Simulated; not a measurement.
Hf3Ge: equation of state with LDA

Hf3Ge:

```
Hf Ge
1.0
    -2.09397    2.09397    4.63807
     2.09397   -2.09397    4.63807
     2.09397    2.09397   -4.63807
Hf Ge
3 1
Direct
  0.50000 0.50000 0.00000
  0.25000 0.75000 0.50000
  0.75000 0.25000 0.50000
  0.00000 0.00000 0.00000
```

The cell comes from a database or a generator and needn't be the stable form of this composition.

* Program: an electronic-structure code
* Task: equation of state
* Functional: LDA
* Potentials or basis: all-electron LAPW, scalar-relativistic
* Basis error allowed: 0.002 eV/atom
* k mesh: 9 × 9 × 9
* Occupations: fermi-dirac, width 0.05 eV
* Spin: no spin polarisation

| Item | Value |
| --- | --- |
| Equilibrium volume | 18.89 Å³/atom (rough: see the caveat) |
| Bulk modulus at fixed shape and positions | 129 GPa (rough) |

Energy against volume, from the lowest point:
```
volume (Å³/atom)  energy (meV/atom)
          19.116               0.00
          19.523               7.08
          19.930              20.19
          20.337              38.74
          20.743              62.13
          21.150              89.98
          21.557             121.79
```

All runs of the series together: 8.4 min on 2 threads of Arm Neoverse V1, on a shared host.

Caveat: the minimum lies near or beyond the end of the volumes run; the cell was scaled at fixed shape and fractional positions, which overstates the stiffness of a crystal with free parameters, most of all of layers and chains. The run has no spin-orbit coupling, so splittings on Hf are missing.
